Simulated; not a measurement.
# MnIr: equation of state with PBEsol

MnIr:

```
CELL_PARAMETERS angstrom
1.32460 0.76476 4.23986
-1.32460 0.76476 4.23986
0.00000 -1.52951 4.23986
ATOMIC_POSITIONS crystal
Ir 0.00000 0.00000 0.00000
Mn 0.50000 0.50000 0.50000
```

The cell comes from a database or a generator and needn't be the stable form of this composition.

```yaml
Program: an electronic-structure code
Task: equation of state
Functional: PBEsol
Potentials_or_basis: all-electron LAPW, scalar-relativistic
Basis_error_allowed: 0.001 eV/atom
k_mesh: 12 × 12 × 12
Occupations: fermi-dirac, width 0.05 eV
Spin: collinear spin, ferromagnetic start
Starting_moments: "[0.6, 4.0] μB"
```

```
Equilibrium volume                        : 12.53 Å³/atom
Bulk modulus at fixed shape and positions : 295 GPa
Pressure derivative of the bulk modulus   : 5.5 (rough: it moves with the points fitted)
```

Energy against volume, from the lowest point:
```csv
volume (Å³/atom),energy (meV/atom)
12.112,12.78
12.369,1.23
12.627,0.00
12.885,8.12
13.143,24.49
13.400,47.99
13.658,77.38
```

All runs of the series together: 13 min on 2 threads of Arm Neoverse V1, on a shared host.

Caveat: the cell was scaled at fixed shape and fractional positions, which overstates the stiffness of a crystal with free parameters, most of all of layers and chains. The run has no spin-orbit coupling, so splittings on Ir are missing.
